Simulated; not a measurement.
Single points with r2SCAN, PAW, spin-restricted, at the geometries given.

**Question.** Which of them gave these results: gap on the mesh 2.27 eV, pressure -2.0 GPa, largest force 0.34 eV/Å, largest positive Bader charge +2.31 e?
A.
BaTiO3 (500 eV, 6×6×6 mesh on the cell that ran, as a rule the primitive one, fermi-dirac 0.1 eV)
```
Ba Ti O
1.0
    -3.99220   -2.84376    2.85349
     0.00000    0.00000    5.70698
    -3.99220    2.84376    2.85349
Ba Ti O
2 2 6
Direct
  0.00000 0.00000 0.00000
  0.50000 0.50000 0.50000
  0.25000 0.26430 0.25000
  0.75000 0.76430 0.75000
  0.00000 0.48900 0.00000
  0.50000 0.98900 0.50000
  0.49390 0.49833 0.00610
  0.99390 0.99833 0.50610
  0.00610 0.49833 0.49390
  0.50610 0.99833 0.99390
```
B.
Os (500 eV, 15×15×15 mesh on the cell that ran, as a rule the primitive one, cold 0.0432 eV)
Space group Fm-3m (No. 225). a = 3.865 Å, b = 3.865 Å, c = 3.865 Å, α = 90.00°, β = 90.00°, γ = 90.00°
| atom | site | symmetry | x | y | z |
| --- | --- | --- | --- | --- | --- |
| Os | 4a | m-3m | 0.0000 | 0.0000 | 0.0000 |
C.
Ta3Au (500 eV, 7×7×7 mesh on the cell that ran, as a rule the primitive one, fermi-dirac 0.1 eV)
```
Ta Au
1.0
     5.29330    0.00000    0.00000
     0.00000    5.29330    0.00000
     0.00000    0.00000    5.29330
Ta Au
6 2
Direct
  0.25000 0.00000 0.50000
  0.50000 0.75000 0.00000
  0.75000 0.00000 0.50000
  0.50000 0.25000 0.00000
  0.00000 0.50000 0.75000
  0.00000 0.50000 0.25000
  0.00000 0.00000 0.00000
  0.50000 0.50000 0.50000
```

**Answer.** A. The others gave Os: no gap, -10.3 GPa; Ta3Au: no gap, -9.3 GPa.

Origins: Os, a known structure type with other elements, at an estimated volume; BaTiO3, a database entry at a rescaled volume; Ta3Au, a database entry at a rescaled volume. Caveats for one or more cells: many states at the Fermi level without spin polarisation, so a magnetic state may lie lower.

Cost: 3 timed runs behind this took 8.2 s to 2.9 min of wall time each, on one thread (processor not recorded). The program was a development build.
